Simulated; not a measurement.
# LiH (Fm-3m): further runs

Runs on LiH. Level: LDA. Tasks: single point, equation of state.

Everything below comes from runs of the program. Logs are shortened: lines on timing, memory, paths and dates and some standing lists are left out, and cuts for length are marked.

**1. Starting point**

The structure is cubic, space group Fm-3m (No. 225). Conventional cell: a = 4.074 Å, b = 4.074 Å, c = 4.074 Å, α = 90.00°, β = 90.00°, γ = 90.00°. Around Li (site symmetry m-3m) lie 6 H at 2.04 Å. H (site symmetry m-3m) has 6 Li at 2.04 Å as nearest neighbours.

**2. Single point, LDA, 7.94 Å³/atom (volume scaled by 0.94)**

input.yaml

```yaml
crystal:
  lattice:
    - [0.0, 1.9951720069, 1.9951720069]
    - [1.9951720069, 0.0, 1.9951720069]
    - [1.9951720069, 1.9951720069, 0.0]
  atoms:
    - { symbol: Li, position: [0.0, 0.0, 0.0] }
    - { symbol: H, position: [0.5, 0.5, 0.5] }
kpoints:
  mp_grid: { grid: [11, 11, 11] }
scf:
  occupations: { method: fermi_dirac, width: 0.05 }
hamiltonian:
  xc: lda
  pseudopotentials: { kind: all_electron, lapw: { basis_error: 0.001 } }
output:
  forces: true
  stress: true
  eigenvalues: true
```

Potentials or basis: all-electron LAPW, scalar-relativistic.

Run with:

```
> dft run input.yaml --threads 1 --pin off --max-ram 3072MiB --backend cpu --events-out ev --progress --plain --runs-dir out
```

The program printed:

```text
Warning: RAYON_NUM_THREADS=1 ignored (pool sized by the plan → 1); use --threads N
LAPW: plane waves up to 6.909 Å⁻¹, error target 1.0e-3 eV per atom; small_component_spin mean_spin; H in spheres of 0.918 Å, 1 of its electrons in bands, Dirac shells []; Li in spheres of 1.077 Å, 3 of its electrons in bands, Dirac shells [] (how accurate: hamiltonian.pseudopotentials.lapw.basis_error, Limitations)
Engine: dft, aarch64-unknown-linux-gnu
Pseudopotentials: kind: all_electron
Pseudopotential: Li, LAPW, valence charge 3, lapw/all_electron/scalar/gaussian/Li, Koelling and Harmon's equation, gaussian nucleus
Pseudopotential: H, LAPW, valence charge 1, lapw/all_electron/scalar/gaussian/H, Koelling and Harmon's equation, gaussian nucleus
Functional definition: SPW92
  exchange = slater_x
  correlation = pw_c
Crystal: 2 atoms, lattice volume = 15.884 Å³
Basis set: ecut = 181.89116969092103 eV, 89 PW (Γ), exchange–correlation at level 2
Bands: 6, of which v1, the nominal top of the filled ones, is band 2 counted from 1 (1 counted from 0)
Symmetry: 48 space group operations
Space group: Fm-3m (ITA 225), of the structure as read, at distance tolerance 2.5e-5 Å
k-points: 56 of 1331
Non-local potential: Li, projectors of the file, none
Non-local potential: H, projectors of the file, none
Initial density: superposition of atomic densities (chi_scale 0.1, normalization cell, long waves kept (reshape's long-wave potential 0.00 eV rms))
Initial wavefunctions: plane waves of lowest kinetic energy (no species holds an atomic orbital)
Functional: x = slater, c = lda
iter 1 solved again at ethr=8.65e-3 eV; its pass at ethr=1.00e-1 eV (dr2=3.46e-1 eV) is discarded
SCF iter   1: F=—  HF=-218.460230 eV  |F-HF|=—  |Δ(HF+E_count)|=         —  Δρ=4.66e-2  dr2=3.46e-1  ethr=8.65e-3  ⟨swp⟩=2.0  Hψ=2662  notcnv=0
preconditioner: auto → none  [insulator: Δε(μ)=3.709 eV  Ē_g=14.578 eV  σ=0.050 eV  W_gap=1.00  n_scr=0 (ndim 8)  ℏωp=13.2 eV  f_vac=0.000  D(μ)=0.00/eV (n_scr^D=0)  ε∞_Penn≈1.8]
SCF iter   2: F=—  HF=-218.234871 eV  |F-HF|=—  |Δ(HF+E_count)|=   2.25e-1  Δρ=1.53e-2  dr2=3.78e-2  ethr=8.65e-3  ⟨swp⟩=2.0  Hψ=1008  notcnv=0
iter 3 solved again at ethr=1.59e-6 eV; its pass at ethr=9.45e-4 eV (dr2=6.35e-5 eV) is discarded
SCF iter   3: F=—  HF=-218.213099 eV  |F-HF|=—  |Δ(HF+E_count)|=   2.18e-2  Δρ=7.43e-4  dr2=6.33e-5  ethr=1.59e-6  ⟨swp⟩=2.1  Hψ=1690  notcnv=0
SCF iter   4: F=—  HF=-218.213183 eV  |F-HF|=—  |Δ(HF+E_count)|=   8.43e-5  Δρ=1.33e-4  dr2=2.88e-6  ethr=1.58e-6  ⟨swp⟩=2.0  Hψ=784  notcnv=0
SCF iter   5: F=-218.213183 eV  HF=-218.213183 eV  |F-HF|=4.28e-10  |Δ(HF+E_count)|=   8.26e-7  Δρ=1.53e-6  dr2=2.29e-10  ethr=7.19e-8  ⟨swp⟩=2.0  Hψ=784  notcnv=0
SCF 1 converged in 5 iterations: F = -218.213183 eV  dr2 = 2.29e-10
SCF converged after 5 iterations
Free energy (F): -218.213183 eV
Harris-Foulkes:  -218.213183 eV  (|F-HF|=4.28e-10)
Internal energy: -218.213183 eV  (E = F + TS)
E sigma→0 (E₀):  -218.213183 eV
Fermi energy:    2.006596 eV
--- Per-component energies (eV) ---
  E_band       = -89.138086
  E_kinetic    = 213.880176
  E_xc         = -57.530070
  E_electrostatic = -374.563289  (all electrons and nuclei)
  E_smearing   = -0.000000  (= −TS)
  E_closure    = 0.000000  (closes the sum)
  E_atoms      = -211.733777  (free atoms, spherical and without spin; not in F)
  Σ components = -218.213183   (vs F -218.213183, Δ=0.00e0)
  Basis errors (estimates in eV, not in F): energy 3.2e-4 per atom: plane waves 3.1e-4 (1.6e-4 summed), levels above the bands 1.6e-138, relativity 5.6e-10, radial functions 7.1e-6, core shells 0.0e0; eigenvalues (radial functions only) 4.3e-4; not estimated: angular momenta, meshes, grids; target (lapw.basis_error) 1.0e-3; muffin-tin radii H 0.918 Å, Li 1.077 Å
--- Forces (eV/Å), atoms counted from 1 ---
  atom   1  Li    -0.00000000     0.00000000    -0.00000000
  atom   2  H      0.00000000    -0.00000000     0.00000000
  max |Σ_I F_I| component: 1.23e-31 eV/Å
--- Stress (GPa, compression-positive) ---
       -2.247947       0.000000       0.000000
        0.000000      -2.247947      -0.000000
        0.000000      -0.000000      -2.247947
  P = ⅓ Tr σ = -2.2479 GPa (-22.479 kbar)
--- Band table (eV; the first three rows and the last of 56) ---
  k-point 0: bands = ["-42.7964", "-4.9544", "16.9579", "18.1920", "18.1920", "18.1920"]
  k-point 1: bands = ["-42.7921", "-4.8095", "15.5095", "17.5472", "17.8651", "17.8651"]
  k-point 2: bands = ["-42.7803", "-4.3826", "12.4739", "16.4863", "17.2846", "17.2846"]
  k-point 55: bands = ["-42.7249", "0.2331", "5.2387", "6.1933", "12.3260", "17.8563"]
```

It took 1.5 s on 1 thread of Arm Neoverse V1, shared host; peak memory 0.19 GiB.

What came out:

```
Free energy            : -218.2132 eV
Pressure               : -2.2 GPa
Band gap on the k mesh : 2.81 eV, direct
```

Caveat: an odd mesh through Γ misses points on the zone boundary, where band edges often lie.

**3. Single point, LDA, 8.11 Å³/atom (volume scaled by 0.96)**

input.yaml, as its differences from that of step 2:

```diff
@@ -2,5 +2,5 @@
   lattice:
-    - [0.0, 1.9951720069, 1.9951720069]
-    - [1.9951720069, 0.0, 1.9951720069]
-    - [1.9951720069, 1.9951720069, 0.0]
+    - [0.0, 2.009222977, 2.009222977]
+    - [2.009222977, 0.0, 2.009222977]
+    - [2.009222977, 2.009222977, 0.0]
   atoms:
```

Potentials or basis: all-electron LAPW, scalar-relativistic.

Run with:

```
> dft run input.yaml --threads 1 --pin off --max-ram 3072MiB --backend cpu --events-out ev --progress --plain --runs-dir out
```

Run time: 1.5 s. Hardware: 1 thread of Arm Neoverse V1, shared host; peak memory 0.19 GiB.

It converged, with:

```yaml
Free_energy: -218.2077 eV
Pressure: -2.9 GPa
Band_gap_on_the_k_mesh: 2.82 eV, direct
```

Caveat: an odd mesh through Γ misses points on the zone boundary, where band edges often lie.

**4. Single point, LDA, 8.28 Å³/atom (volume scaled by 0.98)**

input.yaml, as its differences from that of step 3:

```diff
@@ -2,5 +2,5 @@
   lattice:
-    - [0.0, 2.009222977, 2.009222977]
-    - [2.009222977, 0.0, 2.009222977]
-    - [2.009222977, 2.009222977, 0.0]
+    - [0.0, 2.023080125, 2.023080125]
+    - [2.023080125, 0.0, 2.023080125]
+    - [2.023080125, 2.023080125, 0.0]
   atoms:
```

Run with:

```
> dft run input.yaml --threads 1 --pin off --max-ram 3072MiB --backend cpu --events-out ev --progress --plain --runs-dir out
```

Wall time 1.6 s (1 thread of Arm Neoverse V1, shared host); peak memory 0.19 GiB.

Results (log left out):

| Quantity | Value |
| --- | --- |
| Free energy | -218.2009 eV |
| Pressure | -3.5 GPa |
| Band gap on the k mesh | 2.84 eV, direct |

Caveat: an odd mesh through Γ misses points on the zone boundary, where band edges often lie.

**5. Single point, LDA, 8.45 Å³/atom**

input.yaml, as its differences from that of step 4:

```diff
@@ -2,5 +2,5 @@
   lattice:
-    - [0.0, 2.023080125, 2.023080125]
-    - [2.023080125, 0.0, 2.023080125]
-    - [2.023080125, 2.023080125, 0.0]
+    - [0.0, 2.03675, 2.03675]
+    - [2.03675, 0.0, 2.03675]
+    - [2.03675, 2.03675, 0.0]
   atoms:
```

Run with:

```
> dft run input.yaml --threads 1 --pin off --max-ram 3072MiB --backend cpu --events-out ev --progress --plain --runs-dir out
```

Wall time 1.6 s (1 thread of Arm Neoverse V1, shared host); peak memory 0.19 GiB.

The run converged. Its results:

* Free energy: -218.1929 eV
* Pressure: -4.1 GPa
* Band gap on the k mesh: 2.85 eV, direct

Caveat: an odd mesh through Γ misses points on the zone boundary, where band edges often lie.

**6. Single point, LDA, 8.62 Å³/atom (volume scaled by 1.02)**

input.yaml, as its differences from that of step 5:

```diff
@@ -2,5 +2,5 @@
   lattice:
-    - [0.0, 2.03675, 2.03675]
-    - [2.03675, 0.0, 2.03675]
-    - [2.03675, 2.03675, 0.0]
+    - [0.0, 2.0502388037, 2.0502388037]
+    - [2.0502388037, 0.0, 2.0502388037]
+    - [2.0502388037, 2.0502388037, 0.0]
   atoms:
```

Potentials or basis: all-electron LAPW, scalar-relativistic.

Run with:

```
> dft run input.yaml --threads 1 --pin off --max-ram 3072MiB --backend cpu --events-out ev --progress --plain --runs-dir out
```

It took 1.5 s on 1 thread of Arm Neoverse V1, shared host; peak memory 0.19 GiB.

It converged, with:

```yaml
Free_energy: -218.1838 eV
Pressure: -4.6 GPa
Band_gap_on_the_k_mesh: 2.86 eV, direct
```

Caveat: an odd mesh through Γ misses points on the zone boundary, where band edges often lie.

**7. Single point, LDA, 8.79 Å³/atom (volume scaled by 1.04)**

input.yaml, as its differences from that of step 6:

```diff
@@ -2,5 +2,5 @@
   lattice:
-    - [0.0, 2.0502388037, 2.0502388037]
-    - [2.0502388037, 0.0, 2.0502388037]
-    - [2.0502388037, 2.0502388037, 0.0]
+    - [0.0, 2.0635524157, 2.0635524157]
+    - [2.0635524157, 0.0, 2.0635524157]
+    - [2.0635524157, 2.0635524157, 0.0]
   atoms:
```

Run with:

```
> dft run input.yaml --threads 1 --pin off --max-ram 3072MiB --backend cpu --events-out ev --progress --plain --runs-dir out
```

It took 1.6 s on 1 thread of Arm Neoverse V1, shared host; peak memory 0.19 GiB.

The run converged. Its results:

```yaml
Free_energy: -218.1737 eV
Pressure: -5.0 GPa
Band_gap_on_the_k_mesh: 2.87 eV, direct
```

Caveat: an odd mesh through Γ misses points on the zone boundary, where band edges often lie.

**8. Single point, LDA, 8.96 Å³/atom (volume scaled by 1.06)**

input.yaml, as its differences from that of step 7:

```diff
@@ -2,5 +2,5 @@
   lattice:
-    - [0.0, 2.0635524157, 2.0635524157]
-    - [2.0635524157, 0.0, 2.0635524157]
-    - [2.0635524157, 2.0635524157, 0.0]
+    - [0.0, 2.0766964161, 2.0766964161]
+    - [2.0766964161, 0.0, 2.0766964161]
+    - [2.0766964161, 2.0766964161, 0.0]
   atoms:
```

Run with:

```
> dft run input.yaml --threads 1 --pin off --max-ram 3072MiB --backend cpu --events-out ev --progress --plain --runs-dir out
```

Wall time 1.6 s (1 thread of Arm Neoverse V1, shared host); peak memory 0.19 GiB.

The run converged. Its results:

```yaml
Free_energy: -218.1626 eV
Pressure: -5.4 GPa
Band_gap_on_the_k_mesh: 2.88 eV, direct
```

Caveat: an odd mesh through Γ misses points on the zone boundary, where band edges often lie.

**9. Equation of state, LDA**

Potentials or basis: all-electron LAPW, scalar-relativistic.

This step only gathers the single runs of the series.

Results:

```yaml
Equilibrium_volume: "7.47 Å³/atom (rough: see the caveat)"
Bulk_modulus: 40 GPa (rough)
```

Energy against volume, from the lowest point:
```tsv
volume (Å³/atom)	energy (meV/atom)
7.942	0.00
8.111	2.73
8.280	6.13
8.449	10.14
8.618	14.69
8.787	19.76
8.956	25.27
```

Caveat: the minimum lies near or beyond the end of the volumes run.

**10. For comparison**

An earlier run on the cell as given: functional PBE; potentials or basis all-electron LAPW, scalar-relativistic; cutoff 176 eV (chosen from the basis error); basis error allowed 0.001 eV/atom; k mesh 11 × 11 × 11; occupations fermi-dirac, width 0.05 eV; no spin polarisation.

- Pressure: -1.7 GPa
- Band gap on the k mesh: 3.20 eV, direct
- Loewdin charges: Li +0.61; H -0.56 e
